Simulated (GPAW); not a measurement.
Crystal: InGaP2.

```
In Ga P
1.0
     2.02737    1.17050    6.63434
    -2.02737    1.17050    6.63434
     0.00000   -2.34101    6.63434
In Ga P
1 1 2
Cartesian
  0.0000 0.0000 9.9466
  0.0000 0.0000 19.8987
  0.0000 0.0000 7.3650
  0.0000 0.0000 17.5231
```

The cell comes from a database or a generator and needn't be the stable form of this composition.

Base run:

```yaml
Program: GPAW 26.7.0
Functional: PBEsol
Potentials_or_basis: PAW data sets generated in the run's folder for this functional
Cutoff: 600 eV
Basis: pw
k_mesh: 5 × 5 × 5
Occupations: fermi-dirac, width 0.05 eV
Spin: no spin polarisation
```

Its results: band gap on the k mesh 0.50 eV, direct; pressure -2.2 GPa; largest force 0.164 eV/Å.

Problem. The run is repeated on the same cell with these changes: functional from PBEsol to r2SCAN; potentials or basis from PAW data sets generated in the run's folder for this functional to GPAW PAW data sets (gpaw-data 1.2.1). What comes out?

Solution. Band gap on the k mesh 0.94 eV, direct; pressure -1.7 GPa; largest force 0.115 eV/Å.

Caveats: spin-orbit coupling is left out, which moves the levels of the heavy elements; the PAW data sets were made with another functional, which shifts forces and pressure a little (some runs).

Not every run made on this cell is shown here.

Wall times with 4 atoms in the input: PBEsol band structure, 2.4 min on one thread of Intel Xeon Platinum 8488C (Sapphire Rapids); r2SCAN band structure, 16 min on one thread of Arm Neoverse V1. Each time covers all that its run computed. The hosts were shared with other jobs.
